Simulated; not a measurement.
**ZrB: the effect of functional**

ZrB:

```xyz
2
Lattice="0.0000 2.3556 2.3556 2.3556 0.0000 2.3556 2.3556 2.3556 0.0000" Properties=species:S:1:pos:R:3 pbc="T T T"
Zr    0.0000    0.0000    0.0000
B     2.3556    2.3556    2.3556
```

The cell isn't the ideal one: volume scaled by 1.04.

Alike in all runs:

```yaml
Program: an electronic-structure code
Task: single point
Potentials_or_basis: all-electron LAPW, scalar-relativistic
Cutoff: 239 eV (chosen from the basis error)
Basis_error_allowed: 0.001 eV/atom
k_mesh: 10 × 10 × 10
Occupations: fermi-dirac, width 0.05 eV
Spin: no spin polarisation
```

```csv
functional,pressure (GPa)
LDA,15.3
PBEsol,?
r2SCAN,25.8
```

Problem. What does the run with functional PBEsol give?

Solution. Pressure 19.1 GPa.

The runs don't all hold the same shells in valence.

Runs at the PBE level aren't shown here.

Run times: 3 timed runs behind this (inputs of 2 atoms) took 4.7 to 6.2 s of wall time each, on one thread of Intel Xeon Platinum 8488C (Sapphire Rapids). The hosts were shared, so the times are rough. The program was a development build.
